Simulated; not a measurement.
## CdSe and HgSe in the rock salt type

Computed with DFT PBE, scalar-relativistic, plane waves, PAW. All cells share a 420 eV cutoff and Γ-centred k meshes spaced at most about 0.3 Å⁻¹ (about 0.25 or finer for metals, 2π included). No spin polarisation.

The zero of energy is the elements' standard structures at the same level; no fitted shifts are applied. The references include crystalline Hg.

CdSe in the rock salt type (Fm-3m (No. 225); Materials Project) has a = 5.737 Å, 23.61 Å³/atom, shortest distance 2.87 Å (Cd–Se), formation energy -0.48 eV/atom, no gap on its mesh:

```
CELL_PARAMETERS angstrom
0.00000 2.86859 2.86859
2.86859 0.00000 2.86859
2.86859 2.86859 0.00000
ATOMIC_POSITIONS crystal
Cd 0.00000 0.00000 0.00000
Se 0.50000 0.50000 0.50000
```

Task: The element Hg takes the place of Cd, and the cell is relaxed in the same type. What changes?

Result: HgSe (Materials Project) has a = 5.795 Å, 24.33 Å³/atom, shortest distance 2.90 Å (Hg–Se), formation energy -0.06 eV/atom, no gap on its mesh. The volume per atom changes by +3.1 % and the formation energy by +0.42 eV/atom (from unrounded values). The covalent radius goes from 1.44 Å (Cd) to 1.32 Å (Hg), a change of -0.12 Å, and the nearest contact of that site goes from 2.87 Å (Cd–Se) to 2.90 Å (Hg–Se); the electronegativity goes from 1.69 to 2.00. The lowest form of CdSe computed here is another, zinc blende type, F-43m (Materials Project), 148 meV/atom lower. The lowest form of HgSe computed here is another, zinc blende type, F-43m (COD), 159 meV/atom lower.

```
Hg Se
1.0
     0.00000    2.89757    2.89757
     2.89757    0.00000    2.89757
     2.89757    2.89757    0.00000
Hg Se
1 1
Direct
  0.00000 0.00000 0.00000
  0.50000 0.50000 0.50000
```

Spin–orbit coupling, which can matter for Hg, is left out. The zero gap of CdSe Fm-3m may come from the functional, which often closes small gaps. The reference form of Se is held partly by dispersion forces, which this level lacks. A cell with a lower form of its own composition isn't stable at this level. Some types were kept out of the candidates beforehand, so the set may lack a known form.
